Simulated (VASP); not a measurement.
# RbCl (Pm-3m) in VASP: notebook

The runs below take RbCl through single point, relaxation of cell and atoms, with PBEsol.

Everything below comes from runs of VASP 6.6.1. Logs are shortened: lines on timing, memory, paths and dates and some standing lists are left out, and cuts for length are marked.

## 1. The crystal as given

Symmetry: Pm-3m, No. 221, cubic system. The conventional cell has a = 3.936 Å, b = 3.936 Å, c = 3.936 Å, α = 90.00°, β = 90.00°, γ = 90.00°. Around Rb (site symmetry m-3m) lie 8 Cl at 3.41 Å. Around Cl (site symmetry m-3m) lie 8 Rb at 3.41 Å.

Measurements of this composition are mostly on another form, of space group No. 225.

## 2. Single point, PBEsol

INCAR reads:

```
SYSTEM = RbCl
ALGO     = Normal         ! electronic algorithm
EDIFF    = 1E-6           ! SCF threshold, eV
ENCUT    = 520            ! plane-wave cutoff, eV
GGA      = PS             ! functional
ISIF     = 2              ! what is computed and relaxed
ISMEAR   = 0              ! smearing method
LASPH    = .True.         ! aspherical terms in the spheres
LCHARG   = .False.        ! write CHGCAR
LREAL    = .False.        ! projectors in reciprocal space
LWAVE    = .False.        ! write WAVECAR
NBANDS   = 15             ! bands
NELM     = 80             ! most SCF steps
PREC     = Accurate       ! precision mode
SIGMA    = 0.1            ! smearing width, eV
```

KPOINTS reads:

```
k-points
0
Gamma
  4 4 4
  0 0 0
```

POSCAR reads:

```
RbCl
1.0
    3.9359705100      0.0000000000      0.0000000000
    0.0000000000      3.9359705100      0.0000000000
    0.0000000000      0.0000000000      3.9359705100
Rb Cl
1 1
Direct
    0.0000000000      0.0000000000      0.0000000000
    0.5000000000      0.5000000000      0.5000000000
```

Potentials or basis: VASP PAW PBE potentials, release 64 (Rb_sv, Cl).

Run with:

```console
$ cat potpaw_PBE.64/Rb_sv/POTCAR potpaw_PBE.64/Cl/POTCAR > POTCAR
$ mpirun -np 1 vasp_std > vasp.out
```

OUTCAR:

```text
SYSTEM = RbCl
   EDIFF = 1E-6
   ENCUT = 520
   GGA = PS
   ISIF = 2
   ISMEAR = 0
   LASPH = .True.
   LREAL = .False.
   NELM = 80
   PREC = Accurate

 ion  position               nearest neighbor table
   1  0.000  0.000  0.000-   2 3.41   2 3.41   2 3.41   2 3.41   2 3.41   2 3.41   2 3.41   2 3.41

   2  0.500  0.500  0.500-   1 3.41   1 3.41   1 3.41   1 3.41   1 3.41   1 3.41   1 3.41   1 3.41

  LATTYP: Found a simple cubic cell.
 ALAT       =     3.9359705100

  Lattice vectors:

 A1 = (   3.9359705100,   0.0000000000,   0.0000000000)
 A2 = (   0.0000000000,   3.9359705100,   0.0000000000)
 A3 = (   0.0000000000,   0.0000000000,   3.9359705100)

Analysis of symmetry for initial positions (statically):
=====================================================================
 Subroutine PRICEL returns:
 Original cell was already a primitive cell.

 Routine SETGRP: Setting up the symmetry group for a
 simple cubic supercell.

 Subroutine GETGRP returns: Found 48 space group operations
 (whereof 48 operations were pure point group operations)
 out of a pool of 48 trial point group operations.

The static configuration has the point symmetry O_h .

Analysis of symmetry for dynamics (positions and initial velocities):
=====================================================================
 Subroutine PRICEL returns:
 Original cell was already a primitive cell.

 Routine SETGRP: Setting up the symmetry group for a
 simple cubic supercell.

 Subroutine GETGRP returns: Found 48 space group operations
 (whereof 48 operations were pure point group operations)
 out of a pool of 48 trial point group operations.

The dynamic configuration has the point symmetry O_h .

 Subroutine INISYM returns: Found 48 space group operations
 (whereof 48 operations are pure point group operations),
 and found     1 'primitive' translations

----------------------------------------------------------------------------------------

                                     Primitive cell

  volume of cell :      60.9755

  direct lattice vectors                    reciprocal lattice vectors
     3.935970510  0.000000000  0.000000000     0.254066944  0.000000000  0.000000000
     0.000000000  3.935970510  0.000000000     0.000000000  0.254066944  0.000000000
     0.000000000  0.000000000  3.935970510     0.000000000  0.000000000  0.254066944

  length of vectors
     3.935970510  3.935970510  3.935970510     0.254066944  0.254066944  0.254066944

  position of ions in fractional coordinates (direct lattice)
     0.000000000  0.000000000  0.000000000
     0.500000000  0.500000000  0.500000000

  ion indices of the primitive-cell ions
   primitive index   ion index
                 1           1
                 2           2

----------------------------------------------------------------------------------------

 KPOINTS: k-points

Automatic generation of k-mesh.
 Grid dimensions read from file:
 generate k-points for:    4    4    4

 Generating k-lattice:

  Cartesian coordinates                     Fractional coordinates (reciprocal lattice)
     0.063516736  0.000000000  0.000000000     0.250000000  0.000000000  0.000000000
     0.000000000  0.063516736  0.000000000     0.000000000  0.250000000  0.000000000
     0.000000000  0.000000000  0.063516736     0.000000000  0.000000000  0.250000000

  Length of vectors
     0.063516736  0.063516736  0.063516736

  Shift w.r.t. Gamma in fractional coordinates (k-lattice)
     0.000000000  0.000000000  0.000000000

 Subroutine IBZKPT returns following result:
 ===========================================

 Found     10 irreducible k-points:

 Following reciprocal coordinates:
            Coordinates               Weight
  0.000000  0.000000  0.000000      1.000000
  0.250000  0.000000  0.000000      6.000000
  0.500000  0.000000  0.000000      3.000000
  0.250000  0.250000  0.000000     12.000000
  0.500000  0.250000  0.000000     12.000000
  0.500000  0.500000  0.000000      3.000000
  0.250000  0.250000  0.250000      8.000000
  0.500000  0.250000  0.250000     12.000000
  0.500000  0.500000  0.250000      6.000000
  0.500000  0.500000  0.500000      1.000000
   k-points           NKPTS =     10   k-points in BZ     NKDIM =     10   number of bands    NBANDS=     15
   number of dos      NEDOS =    301   number of ions     NIONS =      2
   total plane-waves  NPLWV =  27000
   dimension x,y,z NGX =    30 NGY =   30 NGZ =   30
   dimension x,y,z NGXF=    60 NGYF=   60 NGZF=   60
   ions per type =               1   1
   NGX,Y,Z   is equivalent  to a cutoff of  12.67, 12.67, 12.67 a.u.
   NGXF,Y,Z  is equivalent  to a cutoff of  25.34, 25.34, 25.34 a.u.
 SYSTEM =  RbCl
   PREC   = accura    normal or accurate (medium, high low for compatibility)
   ISTART =      0    job   : 0-new  1-cont  2-samecut
   ICHARG =      2    charge: 1-file 2-atom 10-const
   ISPIN  =      1    spin polarized calculation?
   LNONCOLLINEAR =      F non collinear calculations
   LSORBIT =      F    spin-orbit coupling
   LASPH  =      T    aspherical Exc in radial PAW
   ENCUT  =  520.0 eV  38.22 Ry    6.18 a.u.   7.32  7.32  7.32*2*pi/ulx,y,z
   NELM   =     80;   NELMIN=  2; NELMDL= -5     # of ELM steps
   EDIFF  = 0.1E-05   stopping-criterion for ELM
   LREAL  =      F    real-space projection
   EDIFFG = 0.1E-04   stopping-criterion for IOM
   NSW    =      0    number of steps for IOM
   IBRION =     -1    ionic relax: 0-MD 1-quasi-New 2-CG
   NFREE  =      0    steps in history (QN), initial steepest desc. (CG)
   ISIF   =      2    stress and relaxation
   ISYM   =      2    0-nonsym 1-usesym 2-fastsym
   POTIM  = 0.5000    time-step for ionic-motion
   TEBEG  =    0.0;   TEEND  =   0.0 temperature during run
   PSTRESS=    0.0 pullay stress
   NELECT =      16.0000    total number of electrons
   NUPDOWN=      -1.0000    fix difference up-down
   EMIN   =  10.00;   EMAX   =-10.00  energy-range for DOS
   EFERMI =   0.00;   METHOD = LEGACY
   ISMEAR =     0;   SIGMA  =   0.10  broadening in eV -4-tet -1-fermi 0-gaus
   EFERMI_NEDOS =   21; number of points for ismear=-14 and -15
   IALGO  =     38    algorithm
   IMIX   =      4    mixing-type and parameters
     AMIX     =   0.40;   BMIX     =  1.00
     AMIX_MAG =   1.60;   BMIX_MAG =  1.00
  volume/ion in A,a.u.               =      30.49       205.74
  Fermi-wavevector in a.u.,A,eV,Ry     =   1.048085  1.980593 14.945745  1.098481
  Thomas-Fermi vector in A             =   2.182992
   LORBIT       =      0    0 simple, 1 ext, 2 COOP (PROOUT), +10 PAW based schemes
   GGA     = PS    functional components
   LHFCALC =     F    Hartree Fock is set to
   AEXX    =    0.0000 exact exchange contribution
   IVDW    =     0    specifies the selected vdW correction
   LEPSILON=     F    determine dielectric tensor
   LRPA    =     F    only Hartree local field effects (RPA)
 non-spin polarized calculation
 Gauss-broadening in eV      SIGMA  =   0.10
  energy-cutoff  :      520.00
  volume of cell :       60.98
 maximum number of plane-waves:      1666
 NGX is ok and might be reduce to    30
   NGX = 15   NGY = 15   NGZ = 15

 number of electron      15.9999996 magnetization

 Free energy of the ion-electron system (eV)
  ---------------------------------------------------
  ext. energy  EPLUGINS =         0.00000000
  ---------------------------------------------------
  free energy    TOTEN  =        -6.82097283 eV

  energy without entropy =       -6.82097283  energy(sigma->0) =       -6.82097283

 E-fermi :  -0.3822     XC(G=0):  -8.3632

 val. band max:       -0.8270918904   @ k =   0.5000   0.5000   0.0000
 cond. band min:       3.9425747647   @ k =   0.0000   0.0000   0.0000
 fundamental gap:      4.7696666551
 Fermi energy:        -0.3821806303

 k-point     1 :       0.0000    0.0000    0.0000
  band No.  band energies     occupation
      1     -25.3197      2.00000
      2     -13.1982      2.00000
      3      -9.2460      2.00000
      4      -9.2460      2.00000
      5      -9.2460      2.00000
      6      -0.9228      2.00000
      7      -0.9228      2.00000
      8      -0.9228      2.00000
      9       3.9426      0.00000
     10       5.2784      0.00000
     11       5.2784      0.00000
     12      10.1177      0.00000
     13      10.1177      0.00000
     14      10.1177      0.00000
     15      13.0566      0.00000

 k-point     2 :       0.2500    0.0000    0.0000
  band No.  band energies     occupation
      1     -25.3015      2.00000
      2     -13.2089      2.00000
      3      -9.3645      2.00000
      4      -9.2103      2.00000
      5      -9.2103      2.00000
      6      -1.7533      2.00000
      7      -0.9780      2.00000
      8      -0.9780      2.00000
      9       5.2686      0.00000
     10       5.7718      0.00000
     11       6.4965      0.00000
     12       9.8223      0.00000
     13       9.8223      0.00000
     14      10.4948      0.00000
     15      10.7317      0.00000

 k-point     3 :       0.5000    0.0000    0.0000
  band No.  band energies     occupation
      1     -25.2831      2.00000
      2     -13.2246      2.00000
      3      -9.4626      2.00000
      4      -9.1740      2.00000
      5      -9.1740      2.00000
      6      -2.3928      2.00000
      7      -1.0363      2.00000
      8      -1.0363      2.00000
      9       6.6401      0.00000
     10       7.1847      0.00000
     11       7.3311      0.00000
     12       8.8655      0.00000
     13       9.7849      0.00000
     14       9.7849      0.00000
     15      11.0396      0.00000

 k-point     4 :       0.2500    0.2500    0.0000
  band No.  band energies     occupation
      1     -25.2841      2.00000
      2     -13.1620      2.00000
      3      -9.4814      2.00000
      4      -9.3274      2.00000
      5      -9.1799      2.00000
      6      -1.7511      2.00000
      7      -1.3669      2.00000
      8      -0.9554      2.00000
      9       5.7615      0.00000
     10       6.3122      0.00000
     11       7.3845      0.00000
     12       8.8203      0.00000
     13       9.0644      0.00000
     14      10.0548      0.00000
     15      11.0367      0.00000

 k-point     5 :       0.5000    0.2500    0.0000
  band No.  band energies     occupation
      1     -25.2666      2.00000
      2     -13.1171      2.00000
      3      -9.5775      2.00000
      4      -9.4513      2.00000
      5      -9.1492      2.00000
      6      -2.0378      2.00000
      7      -1.3898      2.00000
      8      -0.9348      2.00000
      9       6.0109      0.00000
     10       6.6242      0.00000
     11       8.2145      0.00000
     12       8.7169      0.00000
     13       8.8233      0.00000
     14       9.5751      0.00000
     15      11.5352      0.00000

 k-point     6 :       0.5000    0.5000    0.0000
  band No.  band energies     occupation
      1     -25.2499      2.00000
      2     -13.0001      2.00000
      3      -9.7054      2.00000
      4      -9.7054      2.00000
      5      -9.1241      2.00000
      6      -1.6819      2.00000
      7      -1.6819      2.00000
      8      -0.8271      2.00000
      9       5.2309      0.00000
     10       5.9664      0.00000
     11       7.9522      0.00000
     12       7.9522      0.00000
     13      10.8289      0.00000
     14      10.8289      0.00000
     15      12.2136      0.00000

 k-point     7 :       0.2500    0.2500    0.2500
  band No.  band energies     occupation
      1     -25.2673      2.00000
      2     -13.0975      2.00000
      3      -9.4315      2.00000
      4      -9.4315      2.00000
      5      -9.3465      2.00000
      6      -1.5414      2.00000
      7      -1.4809      2.00000
      8      -1.4809      2.00000
      9       6.7626      0.00000
     10       7.4340      0.00000
     11       7.4340      0.00000
     12       7.9925      0.00000
     13       8.5708      0.00000
     14       8.5708      0.00000
     15      13.2298      0.00000

 k-point     8 :       0.5000    0.2500    0.2500
  band No.  band energies     occupation
      1     -25.2505      2.00000
      2     -13.0320      2.00000
      3      -9.6060      2.00000
      4      -9.4289      2.00000
      5      -9.3803      2.00000
      6      -1.9448      2.00000
      7      -1.5991      2.00000
      8      -1.3001      2.00000
      9       6.8441      0.00000
     10       7.1700      0.00000
     11       7.4483      0.00000
     12       8.5522      0.00000
     13       9.1156      0.00000
     14       9.3314      0.00000
     15      12.5338      0.00000

 k-point     9 :       0.5000    0.5000    0.2500
  band No.  band energies     occupation
      1     -25.2343      2.00000
      2     -12.9417      2.00000
      3      -9.6419      2.00000
      4      -9.6419      2.00000
      5      -9.3572      2.00000
      6      -1.8796      2.00000
      7      -1.8796      2.00000
      8      -1.5190      2.00000
      9       6.5912      0.00000
     10       7.3704      0.00000
     11       8.0404      0.00000
     12       8.0404      0.00000
     13      10.0665      0.00000
     14      10.0665      0.00000
     15      12.5068      0.00000

 k-point    10 :       0.5000    0.5000    0.5000
  band No.  band energies     occupation
      1     -25.2185      2.00000
      2     -12.8815      2.00000
      3      -9.5762      2.00000
      4      -9.5762      2.00000
      5      -9.5762      2.00000
      6      -2.0778      2.00000
      7      -2.0778      2.00000
      8      -2.0778      2.00000
      9       8.7053      0.00000
     10       8.7053      0.00000
     11       8.7053      0.00000
     12       8.8284      0.00000
     13       8.8284      0.00000
     14       8.8284      0.00000
     15      12.6060      0.00000

------------------------ aborting loop because EDIFF is reached ----------------------------------------

  FORCE on cell =-STRESS in cart. coord.  units (eV):
  Direction    XX          YY          ZZ          XY          YZ          ZX
  --------------------------------------------------------------------------------------
  -------------------------------------------------------------------------------------
  Total       -0.2464643     -0.2464643     -0.2464643      0.0000000      0.0000000     -0.0000000
  in kB       -6.4760327     -6.4760327     -6.4760327      0.0000000      0.0000000     -0.0000000
  external PRESSURE =      -6.4760327 kB  Pullay stress =       0.0000000 kB

 VOLUME and BASIS-vectors are now :
 -----------------------------------------------------------------------------
  energy-cutoff  :      520.00
  volume of cell :       60.98
      direct lattice vectors                 reciprocal lattice vectors
     3.935970510  0.000000000  0.000000000     0.254066944  0.000000000  0.000000000
     0.000000000  3.935970510  0.000000000     0.000000000  0.254066944  0.000000000
     0.000000000  0.000000000  3.935970510     0.000000000  0.000000000  0.254066944

 POSITION                                       TOTAL-FORCE (eV/Angst)
 -----------------------------------------------------------------------------------
      0.00000      0.00000      0.00000         0.000000      0.000000      0.000000
      1.96799      1.96799      1.96799         0.000000      0.000000      0.000000
 -----------------------------------------------------------------------------------
    total drift:                                0.000000      0.000000     -0.000000

  FREE ENERGIE OF THE ION-ELECTRON SYSTEM (eV)
  ---------------------------------------------------
  free  energy   TOTEN  =        -6.8209728339 eV

  energy  without entropy=       -6.8209728339  energy(sigma->0) =       -6.82097283
```

It took 7.5 s on 1 thread of Intel Xeon 6975P-C (Granite Rapids), shared host; peak memory 0.16 GiB.

What came out:

- Free energy: -6.8210 eV
- Pressure: -0.6 GPa
- Band gap on the k mesh: 4.77 eV, indirect (least direct gap 4.87 eV)

Caveat: the PAW data sets were made with another functional, which shifts forces and pressure a little.

[end of part 1 of 2]
